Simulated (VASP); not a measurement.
Crystal: SrSnO3.

```
Sr Sn O
1.0
     4.11486    0.00000    0.00000
     0.00000    4.11486    0.00000
     0.00000    0.00000    4.11486
Sr Sn O
1 1 3
Direct
  0.50000 0.50000 0.50000
  0.00000 0.00000 0.00000
  0.50000 0.00000 0.00000
  0.00000 0.00000 0.50000
  0.00000 0.50000 0.00000
```

The cell comes from a database or a generator and needn't be the stable form of this composition.

Base run:

```yaml
Program: VASP 6.6.1
Functional: PBE
Potentials_or_basis: VASP PAW PBE potentials, release 64 (Sr_sv, Sn_d, O)
Cutoff: 520 eV
k_mesh: 4 × 4 × 4
Occupations: gaussian, width 0.1 eV
Spin: no spin polarisation
```

Its results: band gap on the k mesh 0.93 eV, indirect (least direct gap 1.74 eV); pressure -0.4 GPa.

The run is repeated on the same cell with these changes: functional from PBE to BLYP. What comes out?

Band gap on the k mesh 1.00 eV, indirect (least direct gap 1.79 eV); pressure 4.0 GPa.

BLYP binds less tightly than PBE, so the same cell stands under more pressure.

Caveats: spin-orbit coupling is left out, which moves the levels of the heavy elements; the PAW data sets were made with another functional, which shifts forces and pressure a little (some runs).

A k mesh can miss the band edges.

Wall-clock times with 5 atoms in the input: PBE single point, 33 s; BLYP single point, 48 s. They ran on one MPI rank of AMD EPYC 7R13 (Zen 3). Launch command: `mpirun -np 1 vasp_std > vasp.out`. This isn't a like-for-like benchmark. The hosts were shared, so the times are rough.
